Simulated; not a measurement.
A plane-wave DFT run (scalar-relativistic PAW potentials unless the input names others): input and command.

```yaml
crystal:
  lattice:
    - [-1.7383546927, 1.7383546927, 5.0990203228]
    - [1.7383546927, -1.7383546927, 5.0990203228]
    - [1.7383546927, 1.7383546927, -5.0990203228]
  atoms:
    - { symbol: "Y", position: [0.5, 0.5, 0.0] }
    - { symbol: Ni, position: [0.75, 0.25, 0.5] }
    - { symbol: Ni, position: [0.25, 0.75, 0.5] }
    - { symbol: B, position: [0.1453098614, 0.1453098614, 0.0] }
    - { symbol: B, position: [0.8546901386, 0.8546901386, 0.0] }
    - { symbol: C, position: [0.0, 0.0, 0.0] }
basis:
  ecutwfc: 420
kpoints:
  mp_grid: { grid: [14, 14, 14], kspacing: 0.3 }
hamiltonian:
  xc: lda
scf:
  occupations: { method: gaussian, width: 0.1 }
  max_iter: 50
output:
  forces: true
  eigenvalues: true
  stress: true
```

```bash
dft run input.yaml --threads 1 --pin off --max-ram 2560MiB --backend cpu --events-out ev --progress --plain --runs-dir out
```

Problem. What is wrong with this input?

Solution. The program refuses it, because of a mesh typed together with a spacing (kpoints.mp_grid.kspacing: not typed → 0.3). Without that key it is accepted.

Abridged log:
```
Error: invalid value for `kpoints.mp_grid.kspacing`: mutually exclusive with `grid` — set one or the other
```

Cost: 1 run of about 0.0082 core-minutes, on AMD EPYC (Zen 3) (shared hosts).